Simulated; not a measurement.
# NiO2: how settings move the results

One table from this session's results is given with a row withheld; the runs are named, their logs left out.

Computed with an electronic-structure code (DFT PBEsol, scalar-relativistic, plane waves, PAW, unless a step's input says otherwise).

1 further run of the same task is left out (set aside as unsound or not needed). Runs told in other sessions of the task aren't counted.

**The starting structure**

Symmetry: C2/m, No. 12, monoclinic system. Conventional cell: a = 4.875 Å, b = 2.814 Å, c = 4.802 Å, α = 90.00°, β = 109.55°, γ = 90.00°. Ni (site symmetry 2/m) is surrounded by 6 O at 1.92 to 1.95 Å. O (site symmetry m) has 3 Ni at 1.92 to 1.95 Å in its first shell of neighbours.

Cell or atoms stand a little off a more symmetric structure (R-3m at a tolerance of 0.3 Å), so results at this geometry aren't those of that ideal crystal.

Structure file:

```
Ni O
1.0
     2.43770   -1.40705    0.00000
     2.43770    1.40705    0.00000
    -1.60732    0.00000    4.52531
Ni O
1 2
Direct
  0.00000 0.00000 0.00000
  0.73800 0.73800 0.23100
  0.26200 0.26200 0.76900
```

Source of the structure: the Crystallography Open Database. It is taken as it stands there.

**The base run, which the others are set against**

input.yaml reads:

```yaml
crystal:
  lattice:
    - [2.4377, -1.40705, 0.0]
    - [2.4377, 1.40705, 0.0]
    - [-1.60732, 0.0, 4.52531]
  atoms:
    - { symbol: Ni, position: [0.0, 0.0, 0.0] }
    - { symbol: O, position: [0.738, 0.738, 0.231] }
    - { symbol: O, position: [0.262, 0.262, 0.769] }
basis:
  ecutwfc: 420
kpoints:
  mp_grid: { grid: [12, 12, 6] }
hamiltonian:
  xc: pbesol
scf:
  occupations: { method: gaussian, width: 0.02 }
output:
  forces: true
  stress: true
  eigenvalues: true
  populations: true
```

Its results, from an earlier run: -2307.8478 eV/atom at zero smearing, pressure -17.37 GPa, largest force 2.117 eV/Å, gap on the mesh 0.68 eV, in 7 SCF cycles and 24 s.

The first run:

input.yaml reads:

```yaml
crystal:
  lattice:
    - [2.4377, -1.40705, 0.0]
    - [2.4377, 1.40705, 0.0]
    - [-1.60732, 0.0, 4.52531]
  atoms:
    - { symbol: Ni, position: [0.0, 0.0, 0.0] }
    - { symbol: O, position: [0.738, 0.738, 0.231] }
    - { symbol: O, position: [0.262, 0.262, 0.769] }
basis:
  ecutwfc: 420
kpoints:
  mp_grid: { grid: [1, 1, 1] }
hamiltonian:
  xc: pbesol
scf:
  occupations: { method: gaussian, width: 0.02 }
output:
  forces: true
  stress: true
  eigenvalues: true
```

Launch:

```
dft run input.yaml --threads 1 --pin off --max-ram 2560MiB --backend cpu --events-out ev --progress --plain --runs-dir out
```

Steps of the session up to this table: K-point mesh: 1×1×1; K-point mesh: 4×4×2; K-point mesh: 6×6×4; K-point mesh set to 8×8×4; K-point mesh: 10×10×6; K-point mesh: 12×12×8; K-point mesh: 14×14×8; K-point mesh: 16×16×10.

One table of the session follows, with a row left open; its other results are not shown here.

It belongs to the step «What the k-point mesh changes». 

```
    mesh  ΔE (meV/atom)  pressure (GPa)  largest change of a force component (eV/Å)  gap on the mesh (eV)
   1×1×1              ?               ?                                           ?                     ?
   4×4×2           5.10          -17.19                                       0.049                 0.779
   6×6×4           0.04          -17.37                                       0.006                 0.821
   8×8×4           0.04          -17.37                                       0.001                 0.708
 10×10×6           0.00          -17.37                                       0.000                 0.733
 12×12×6          -0.01          -17.37                                       0.000                 0.680
 12×12×8          -0.01          -17.37                                       0.000                 0.680
 14×14×8          -0.01          -17.37                                       0.000                 0.694
16×16×10           0.00          -17.37                                       0.000                 0.687
```

Estimate the missing values for 1×1×1.

**Answer.** ΔE (meV/atom): 1787; pressure (GPa): -3.17; largest change of a force component (eV/Å): 1.711; gap on the mesh (eV): 1.836. In the column «ΔE (meV/atom)» it is the highest.

Limits of these values: The listed cell is far from this method's equilibrium (-17.4 GPa, forces up to 2.12 eV/Å), so its values are not those of the relaxed crystal.

Cost: 9 of the runs behind this (PBEsol single point; inputs of 3 atoms) took 1.6 to 53 s of wall time each (median 10 s), on one thread of Arm Neoverse V1 or Intel Xeon at 2.5 GHz (Skylake/Cascade Lake). The hosts were shared, so the times are rough. The program was a development build.
